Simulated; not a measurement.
## Density of states of KEuS2

```cif
data_structure
_symmetry_space_group_name_H-M 'P 1'
_symmetry_Int_Tables_number 1
_cell_length_a 7.6489
_cell_length_b 7.6489
_cell_length_c 7.6489
_cell_angle_alpha 31.077
_cell_angle_beta 31.077
_cell_angle_gamma 31.077
_cell_volume 105.79
loop_
_atom_site_label
_atom_site_type_symbol
_atom_site_fract_x
_atom_site_fract_y
_atom_site_fract_z
_atom_site_occupancy
K1 K 0.00000 0.00000 0.00000 1
Eu1 Eu 0.50000 0.50000 0.50000 1
S1 S 0.23536 0.23536 0.23536 1
S2 S 0.76464 0.76464 0.76464 1
```

The runs use the primitive cell with vectors (2.049, 1.183, 7.274), (-2.049, 1.183, 7.274), (0.000, -2.366, 7.274) Å, to which the k mesh refers.

The cell is a measured one (Crystallography Open Database entry 2105800); the temperature and pressure of the measurement aren't taken into account, and nothing was relaxed.

Semilocal functionals without a Hubbard term describe localised f shells poorly; where the shell is localised, the real material differs.

Other magnetic orders may lie lower; this is the state that the run reached.

No spin–orbit coupling, which matters for the heavy atoms here.

Method: DFT, PBE, all-electron LAPW, scalar-relativistic.

Numerical set-up: a Γ-centred 10×10×10 k mesh, Fermi–Dirac smearing of 0.03 eV, basis error target 1 meV/atom, spin-polarised from start moments Eu2 7 μB, ending with a cell moment of 6.00 μB.

States per eV and cell, averaged over 0.6 eV, from -3.4 to 4.8 eV, with energies (bin centres) from the Fermi level; empty bins are left out. The partial columns, the largest 3 alone, are projections on Löwdin-orthogonalised atomic shells (those that the program's projection atoms carry: the occupied ones and, for some elements, an empty d or f shell; other empty shells have no column), summed over atoms of an element and both spins. Weights on diffuse s and p shells depend on that basis and aren't pure angular character.

```csv
E (eV),spin-up,spin-down,Eu 4f,S 3p,Eu 5d
-3.2,0.04,0.03,0.00,0.04,0.01
-2.6,1.63,1.64,0.03,2.28,0.52
-2.0,2.06,2.00,0.06,3.12,0.58
-1.4,4.87,3.54,0.80,6.32,1.03
-0.8,2.57,2.77,1.81,3.32,0.10
-0.2,9.52,0.02,8.52,0.84,0.10
0.4,0.98,0.00,0.51,0.43,0.02
2.2,0.02,0.00,0.00,0.00,0.01
2.8,0.50,0.21,0.01,0.07,0.49
3.4,1.01,1.38,0.42,0.18,1.42
4.0,0.91,10.09,9.25,0.17,1.07
4.6,1.26,2.39,1.39,0.23,1.31
```

Question: Which of the resolved shells contributes most within 0.3 eV of the Fermi level?

Answer: Eu 4f, with 68 % of all states there; S 3p follows with 28 %.

Question: Where is the centre of the filled Eu 4f states between -14 eV and the top of the filled states?

Answer: -0.50 eV from the Fermi level.

The run behind this (4 atoms in its input) took 5.4 min of wall time on one thread (processor not recorded). The program was a development build.
